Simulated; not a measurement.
## Which way does GaN + AlP ⇌ GaP + AlN run?

Plane-wave DFT with scalar-relativistic PAW potentials, cutoff 420 eV, Γ-centred meshes chosen by cell and gap, Gaussian smearing with energies taken to zero width. Every cell was relaxed (cell and atoms) in a run of its own, within the symmetry of its start. Functional: PBE.

Total energies hold large constants for each element; a whole number of eV per atom of each element is taken off below, which cancels in a balanced reaction.

```csv
compound,lowest structure computed,structures tried,V (Å³/atom),gap on mesh (eV),"E (eV per formula unit, common shift removed)"
GaN,P6_3mc,7,11.76,1.71,-0.9188
AlP,F-43m,5,20.88,1.63,-0.4433
GaP,F-43m,5,20.85,1.58,-0.5574
AlN,P6_3mc,4,10.65,4.03,-2.2540
```

Work out the reaction energy at 0 K.

ΔE = E(GaP) + E(AlN) − E(GaN) − E(AlP) = -1.449 eV, or -140 kJ per mole of reaction (-362 meV/atom). The right side is lower: Ga takes P and Al takes N. Pauling's electronegativities (Al 1.61, Ga 1.81; N 3.04, P 2.19) would pair Al with N, the most ionic bond; the result follows that. All four are computed as solids; where they are solids at ordinary conditions entropy changes little. A lower structure that wasn't tried would shift the value, and mixed crystals may lie lower than either side.

Timing: 4 timed runs behind this (PBE cell relaxation; inputs of 2 to 4 atoms) took 2.2 to 35 s of wall time each, on 1 to 4 threads of various AMD EPYC, Arm Neoverse and Intel Xeon processors. Launch command of the longest: `dft run input.yaml --threads 4 --pin off --max-ram 8192MiB --backend cpu --events-out ev --progress --plain --runs-dir out`. The hosts were shared, and the program was a development build.
